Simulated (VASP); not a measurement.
A calculation with VASP 6.6.1 of LaSe (native input, structure from a POSCAR):

File INCAR:

```
SYSTEM = LaSe
ALGO = Normal
EDIFF = 1E-7
ENCUT = 520
GGA = PS
ISIF = 2
ISMEAR = 0
LASPH = .TRUE.
LCHARG = .FALSE.
LREAL = .FALSE.
LWAVE = .FALSE.
NBANDS = 16
NELM = 80
PREC = Accurate
SIGMA = 0.02
```

KPOINTS

```
k-points
0
G
  8 8 8
  0 0 0
```

POSCAR

```
LaSe
1.0
    0.0000000000      3.0300000000      3.0300000000
    3.0300000000      0.0000000000      3.0300000000
    3.0300000000      3.0300000000      0.0000000000
La Se
1 1
Direct
    0.0000000000      0.0000000000      0.0000000000
    0.5000000000      0.5000000000      0.5000000000
```

Potentials or basis: VASP PAW PBE potentials, release 54 (La, Se).

Launch:

```bash
$ cat potpaw_PBE.54/La/POTCAR potpaw_PBE.54/Se/POTCAR > POTCAR
$ mpirun -np 1 vasp_std > vasp.out
```

Q: Write the same calculation in another form: ASE script, structure typed inline.

A: As run:

The input run.py:

```python
from ase import Atoms
from ase.calculators.vasp import Vasp
from ase.dft.bandgap import bandgap

atoms = Atoms(
    ['La', 'Se'],
    cell=[[0.0, 3.03, 3.03], [3.03, 0.0, 3.03], [3.03, 3.03, 0.0]],
    scaled_positions=[[0.0, 0.0, 0.0], [0.5, 0.5, 0.5]],
    pbc=True,
)
calc = Vasp(
    directory='calc',
    xc='pbesol',
    pp='PBE',
    setups='recommended',
    pp_version='54',
    prec='Accurate',
    encut=520,
    ediff=1e-06,
    ismear=0,
    sigma=0.02,
    lreal=False,
    lasph=True,
    nelm=60,
    algo='Normal',
    isif=2,
    lwave=False,
    lcharg=False,
    kpts=[8, 8, 8],
    gamma=True,
)
atoms.calc = calc

print('energy (eV):', atoms.get_potential_energy())
print('free energy (eV):', atoms.get_potential_energy(force_consistent=True))
print('forces (eV/A):')
print(atoms.get_forces())
print('stress (eV/A^3, Voigt):', atoms.get_stress())
print('Fermi level (eV):', calc.get_fermi_level())
gap, top, bottom = bandgap(calc)
print('band gap (eV):', gap, 'from (spin, k, band)', top, 'to', bottom)
```

Potentials or basis: VASP PAW PBE potentials, release 54 (La, Se).

Run with:

```sh
$ python run.py
```

Both were run:

|  | native input, structure from a POSCAR | ASE script, structure typed inline |
| --- | --- | --- |
| Pressure | -1.5 GPa | -1.5 GPa |
| Band gap on the k mesh | none (metal or under the smearing width) | none (metal or under the smearing width) |

Keys that steer only the numerical path or the files written may differ.

Caveat: the PAW data sets were made with another functional, which shifts forces and pressure a little.

Cost: of two timed runs behind this (PBEsol single point; inputs of 2 atoms), the shorter needed 48 s of wall time and the longer 59 s, on one MPI rank of Intel Xeon Platinum 8375C (Ice Lake). The hosts were shared, so the times are rough.
